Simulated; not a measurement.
What does the program print for the nuclei with this input?

The cell is a COD entry, taken as it stands.

```yaml
crystal:
  lattice:
    - [-3.2585, 3.2585, 5.9365]
    - [3.2585, -3.2585, 5.9365]
    - [3.2585, 3.2585, -5.9365]
  atoms:
    - { symbol: Ta, position: [0.816, 0.316, 0.832] }
    - { symbol: Ta, position: [0.316, 0.484, 0.5] }
    - { symbol: Ta, position: [0.484, 0.984, 0.168] }
    - { symbol: Ta, position: [0.984, 0.816, 0.5] }
    - { symbol: Ta, position: [0.684, 0.516, 0.5] }
    - { symbol: Ta, position: [0.184, 0.684, 0.168] }
    - { symbol: Ta, position: [0.016, 0.184, 0.5] }
    - { symbol: Ta, position: [0.516, 0.016, 0.832] }
    - { symbol: Ta, position: [0.0, 0.0, 0.0] }
    - { symbol: Ta, position: [0.5, 0.5, 0.0] }
    - { symbol: Si, position: [0.25, 0.25, 0.0] }
    - { symbol: Si, position: [0.75, 0.75, 0.0] }
    - { symbol: Si, position: [0.875, 0.375, 0.25] }
    - { symbol: Si, position: [0.375, 0.125, 0.5] }
    - { symbol: Si, position: [0.125, 0.625, 0.75] }
    - { symbol: Si, position: [0.625, 0.875, 0.5] }
kpoints:
  mp_grid: { grid: [7, 7, 7] }
scf:
  occupations: { method: fermi_dirac, width: 0.02 }
hamiltonian:
  xc: pbe
  pseudopotentials: { kind: paw }
output:
  forces: true
  stress: true
  populations: true
  efg: { quadrupole_moments_barn: { Ta: 3.17 }, contact_densities: true }
  write_density: true
  write_potential: true
  elf: true
  volumetric_format: npy
```

```sh
dft run input.yaml --threads 4 --pin off --max-ram 8192MiB --backend cpu --events-out ev --progress --plain --runs-dir out
```

Of the output, the block on the nuclei alone is shown; the set-up, the SCF iterations, energies, forces and stress are cut. One atom of each set with nearly equal values is shown.

```
--- PAW observables at the nuclei: V_zz in 10²¹ V/m², potentials from the cell's mean, atoms counted from 1 ---
  atom   1  Ta V_zz =   -10.242231   η = 0.4393   by run symmetry: allowed   C_q = -785.0697 MHz
            electrostatic potential = -14498.366534 V   contact ρ = 8154460.097575 e/Å³
  atom   9  Ta V_zz =   +11.642126   η = 0.0000   by run symmetry: allowed   C_q = +892.3720 MHz
            electrostatic potential = -14498.853404 V   contact ρ = 8154477.092329 e/Å³
  atom  11  Si V_zz =    +1.912021   η = 0.0000   by run symmetry: allowed
            electrostatic potential = -1373.159742 V   contact ρ = 12808.707526 e/Å³
  atom  13  Si V_zz =    +1.848929   η = 0.7379   by run symmetry: allowed
            electrostatic potential = -1373.751608 V   contact ρ = 12808.691182 e/Å³
```

Hardware: 4 threads of Intel Xeon Platinum 8488C (Sapphire Rapids) (x86_64; 16 cores open to the job, memory cap 8.0 GiB, no GPU), a shared host with a load of 0.3 a core. Wall time 16 s, CPU time 62 s, peak memory 1.4 GiB.

The largest force is 1.0 eV/Å, so the atoms aren't at the calculated equilibrium and relaxing them would move these values. The run finds no gap above 0.1 eV (a metal, or nearly one), so the gradients can move by 10 % or more with the k-mesh. Without spin–orbit coupling the gradients at and beside Ta can be off by some per cent, at some sites by more. With these PAW files V_zz is typically within 2 to 3 % of all-electron values, but misses above 10 % occur on Ta.
